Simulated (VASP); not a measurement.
# AlP, response to an epitaxial strain: which settings are enough?

AlP, F-43m (no. 216), 8 atoms in the cell. LDA, relaxations at fixed in-plane lattice; PAW potentials P, Al (LDA set). VASP 6.6.1.

Wanted: D ln c / d ln a, c relaxed at each in-plane lattice within 0.03 d ln c / d ln a; biaxial modulus within 3 %.

The series start from Cutoff ENCUT (eV): 350; k mesh: 4 × 4 × 4; Largest in-plane strain: 0.02; EDIFFG: -0.002. Each series keeps the choices made before it, and each single choice may use up half of a tolerance. Times cover all steps of a run.

## Cutoff ENCUT (eV)

| Cutoff ENCUT (eV) | D ln c / d ln a, c relaxed at each in-plane lattice (d ln c / d ln a) | Biaxial modulus (GPa) |
|---|---|---|
| 250 | -1.050 | 130.2 |
| 300 | -1.045 | 130.2 |
| 350 | -1.041 | 130.3 |
| 400 | -1.044 | 130.1 |
| 450 (reference) | -1.045 | 130 |

Chosen: 250, the loosest value from which every tighter one stays within half of the tolerance.

## k mesh

| k mesh | D ln c / d ln a, c relaxed at each in-plane lattice (d ln c / d ln a) | Biaxial modulus (GPa) |
|---|---|---|
| 2 × 2 × 2 | -1.046 | 131.1 |
| 3 × 3 × 3 | -1.047 | 130.8 |
| 4 × 4 × 4 | -1.050 | 130.2 |
| 6 × 6 × 6 (reference) | -1.050 | 130.2 |

Chosen: 2 × 2 × 2.

## Largest in-plane strain

| Largest in-plane strain | D ln c / d ln a, c relaxed at each in-plane lattice (d ln c / d ln a) | Biaxial modulus (GPa) |
|---|---|---|
| 0.03 | -1.050 | 131.4 |
| 0.02 | -1.046 | 131.1 |
| 0.01 | -1.043 | 131 |
| 0.005 (reference) | -1.040 | 131.3 |

Chosen: 0.03.

## EDIFFG

| EDIFFG | D ln c / d ln a, c relaxed at each in-plane lattice (d ln c / d ln a) | Biaxial modulus (GPa) | Time (s) |
|---|---|---|---|
| -0.05 | -0.989 | 135.8 | 23 |
| -0.02 | -1.021 | 133.3 | 24 |
| -0.01 | -1.040 | 132 | 27 |
| -0.005 | -1.047 | 131.6 | 30 |
| -0.002 | -1.050 | 131.4 | 33 |
| -0.0005 (reference) | -1.051 | 131.4 | 40 |

Chosen: -0.01.

## All choices together

| Input | D ln c / d ln a, c relaxed at each in-plane lattice (d ln c / d ln a) | Biaxial modulus (GPa) |
|---|---|---|
| only the atoms relax, so c stays (naive) | 0.000 | 202.4 |
| chosen settings | -1.040 | 132 |
| reference settings throughout | -1.041 | 129.7 |

The tolerance is met.

## The input

INCAR.step1:
```
SYSTEM = AlP
PREC     = Accurate       ! precision mode
ENCUT    = 250            ! plane-wave cutoff, eV
EDIFF    = 1E-8           ! SCF threshold, eV
ISMEAR   = 0              ! smearing method
SIGMA    = 0.05           ! smearing width, eV
LREAL    = .FALSE.        ! projectors in reciprocal space
LASPH    = .TRUE.         ! aspherical terms in the spheres
NELM     = 100            ! most SCF steps
ALGO     = Normal         ! electronic algorithm
LWAVE    = .FALSE.        ! write WAVECAR
LCHARG   = .FALSE.        ! write CHGCAR
GGA      = CA             ! functional
IBRION   = 2              ! ionic algorithm
NSW      = 60             ! ionic steps
ISIF     = 3              ! what is computed and relaxed
EDIFFG   = -0.002         ! ionic threshold
POTIM    = 0.5            ! step
KPAR     = 4             
```

INCAR.step2, as INCAR.step1 but for:
```
- EDIFFG = -0.002
+ EDIFFG = -0.01
+ LATTICE_CONSTRAINTS = .FALSE. .FALSE. .TRUE.
```

KPOINTS:
```
Automatic mesh
0
Gamma
  2 2 2
  0 0 0
```

POSCAR.step1:
```
AlP
1.0
    5.4510000000      0.0000000000      0.0000000000
    0.0000000000      5.4510000000      0.0000000000
    0.0000000000      0.0000000000      5.4510000000
P Al
4 4
Direct
    0.2500000000      0.2500000000      0.2500000000
    0.2500000000      0.7500000000      0.7500000000
    0.7500000000      0.2500000000      0.7500000000
    0.7500000000      0.7500000000      0.2500000000
    0.0000000000      0.0000000000      0.0000000000
    0.0000000000      0.5000000000      0.5000000000
    0.5000000000      0.0000000000      0.5000000000
    0.5000000000      0.5000000000      0.0000000000
```

POSCAR.step2:
```
AlP
1.0
    5.4365867201      0.0000000000      0.0000000000
    0.0000000000      5.4365867201      0.0000000000
    0.0000000000      0.0000000000      5.4365867201
P Al
4 4
Direct
    0.2500000000      0.2500000000      0.2500000000
    0.2500000000      0.7500000000      0.7500000000
    0.7500000000      0.2500000000      0.7500000000
    0.7500000000      0.7500000000      0.2500000000
    0.0000000000      0.0000000000      0.0000000000
    0.0000000000      0.5000000000      0.5000000000
    0.5000000000      0.0000000000      0.5000000000
    0.5000000000      0.5000000000      0.0000000000
```

POSCAR.step4:
```
AlP
1.0
    5.2734891185      0.0000000000      0.0000000000
    0.0000000000      5.2734891185      0.0000000000
    0.0000000000      0.0000000000      5.4365867201
P Al
4 4
Direct
    0.2500000000      0.2500000000      0.2500000000
    0.2500000000      0.7500000000      0.7500000000
    0.7500000000      0.2500000000      0.7500000000
    0.7500000000      0.7500000000      0.2500000000
    0.0000000000      0.0000000000      0.0000000000
    0.0000000000      0.5000000000      0.5000000000
    0.5000000000      0.0000000000      0.5000000000
    0.5000000000      0.5000000000      0.0000000000
```

POSCAR.step6:
```
AlP
1.0
    5.3550379193      0.0000000000      0.0000000000
    0.0000000000      5.3550379193      0.0000000000
    0.0000000000      0.0000000000      5.4365867201
P Al
4 4
Direct
    0.2500000000      0.2500000000      0.2500000000
    0.2500000000      0.7500000000      0.7500000000
    0.7500000000      0.2500000000      0.7500000000
    0.7500000000      0.7500000000      0.2500000000
    0.0000000000      0.0000000000      0.0000000000
    0.0000000000      0.5000000000      0.5000000000
    0.5000000000      0.0000000000      0.5000000000
    0.5000000000      0.5000000000      0.0000000000
```

POSCAR.step8:
```
AlP
1.0
    5.5181355209      0.0000000000      0.0000000000
    0.0000000000      5.5181355209      0.0000000000
    0.0000000000      0.0000000000      5.4365867201
P Al
4 4
Direct
    0.2500000000      0.2500000000      0.2500000000
    0.2500000000      0.7500000000      0.7500000000
    0.7500000000      0.2500000000      0.7500000000
    0.7500000000      0.7500000000      0.2500000000
    0.0000000000      0.0000000000      0.0000000000
    0.0000000000      0.5000000000      0.5000000000
    0.5000000000      0.0000000000      0.5000000000
    0.5000000000      0.5000000000      0.0000000000
```

POSCAR.step10:
```
AlP
1.0
    5.5996843217      0.0000000000      0.0000000000
    0.0000000000      5.5996843217      0.0000000000
    0.0000000000      0.0000000000      5.4365867201
P Al
4 4
Direct
    0.2500000000      0.2500000000      0.2500000000
    0.2500000000      0.7500000000      0.7500000000
    0.7500000000      0.2500000000      0.7500000000
    0.7500000000      0.7500000000      0.2500000000
    0.0000000000      0.0000000000      0.0000000000
    0.0000000000      0.5000000000      0.5000000000
    0.5000000000      0.0000000000      0.5000000000
    0.5000000000      0.5000000000      0.0000000000
```

Commands (each step's output is kept before the next begins):
```
cat potpaw_LDA.64/P/POTCAR potpaw_LDA.64/Al/POTCAR > POTCAR
cp INCAR.step1 INCAR
cp POSCAR.step1 POSCAR
mpirun -np 4 vasp_std > vasp.out
# POSCAR: the relaxed cell with a and b scaled by 1
cp INCAR.step2 INCAR
cp POSCAR.step2 POSCAR
mpirun -np 4 vasp_std > vasp.out
cp CONTCAR POSCAR
mpirun -np 4 vasp_std > vasp.out
# POSCAR: the relaxed cell with a and b scaled by 0.97
cp POSCAR.step4 POSCAR
mpirun -np 4 vasp_std > vasp.out
cp CONTCAR POSCAR
mpirun -np 4 vasp_std > vasp.out
# POSCAR: the relaxed cell with a and b scaled by 0.985
cp POSCAR.step6 POSCAR
mpirun -np 4 vasp_std > vasp.out
cp CONTCAR POSCAR
mpirun -np 4 vasp_std > vasp.out
# POSCAR: the relaxed cell with a and b scaled by 1.015
cp POSCAR.step8 POSCAR
mpirun -np 4 vasp_std > vasp.out
cp CONTCAR POSCAR
mpirun -np 4 vasp_std > vasp.out
# POSCAR: the relaxed cell with a and b scaled by 1.03
cp POSCAR.step10 POSCAR
mpirun -np 4 vasp_std > vasp.out
cp CONTCAR POSCAR
mpirun -np 4 vasp_std > vasp.out
```

The chosen input took VASP 6.6.1 27 s on 4 cores (AMD EPYC 9R45 (Zen 5)), a shared host.

## An input that fails: the whole cell relaxes, so the strain is gone

It runs to its end, but against the unchanged starting input it is off by 1.037 d ln c / d ln a in the D ln c / d ln a, c relaxed at each in-plane lattice, 100 % in the biaxial modulus.

Changes against the starting input:
```
(steps 2 and 3 and 4 and 5 and 6 and 7 and 8 and 9 and 10 and 11)
- LATTICE_CONSTRAINTS = .FALSE. .FALSE. .TRUE.
```
